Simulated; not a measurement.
SrCd2As2:

```
Cd Sr As
1.0
     4.48297    0.00000    0.00000
    -2.24148    3.88237    0.00000
     0.00000    0.00000    7.45633
Cd Sr As
2 1 2
Direct
  0.66667 0.33333 0.36818
  0.33333 0.66667 0.63182
  0.00000 0.00000 0.00000
  0.33333 0.66667 0.25086
  0.66667 0.33333 0.74914
```

The cell comes from a database or a generator and needn't be the stable form of this composition.

```yaml
Program: an electronic-structure code
Task: single point
Functional: PBE
Potentials_or_basis: built-in PAW
Cutoff: "420 eV (not typed: the program's choice for these potentials)"
k_mesh: 7 × 7 × 4
Occupations: fermi-dirac, width 0.05 eV
Spin: no spin polarisation
```

On this cell: pressure 1.0 GPa; largest force 0.109 eV/Å; band gap on the k mesh 0.17 eV, direct.

The same run follows on a disturbed copy (atoms moved at random, drawn with an rms of 0.05 Å):

```
CELL_PARAMETERS angstrom
4.48297 0.00000 0.00000
-2.24148 3.88237 0.00000
0.00000 0.00000 7.45633
ATOMIC_POSITIONS crystal
Cd 0.67690 0.33498 0.36323
Cd 0.32203 0.66333 0.63443
Sr 0.00871 0.00057 0.99827
As 0.32915 0.66395 0.25405
As 0.66581 0.34341 0.74297
```

What changes?

The energy moves by +6.9 meV/atom; pressure 1.4 GPa; largest force 0.429 eV/Å; band gap on the k mesh 0.15 eV, direct.

Forces in eV/Å, atoms in the order of the input:
```
Cd  -0.262 -0.102  0.045
Cd   0.135  0.206 -0.070
Sr  -0.125  0.025  0.020
As   0.276  0.107 -0.310
As  -0.024 -0.236  0.314
```

Stress tensor (GPa, compression positive):
```
 1.69  0.38 -0.27
 0.38  1.13 -0.12
-0.27 -0.12  1.24
```

Caveats: odd divisions of the mesh miss points on the zone boundary, where band edges often lie, so the gap on the mesh can be too wide.

A k mesh can miss the band edges.

Of two timed runs behind this (PBE single point; inputs of 5 atoms), the shorter took 6.5 s of wall time and the longer 27 s, on 2 threads of Arm Neoverse V2. Launch command: `dft run input.yaml --threads 2 --pin off --max-ram 5120MiB --backend cpu --events-out ev --progress --plain --runs-dir out`. The hosts were shared with other jobs. The program was a development build.
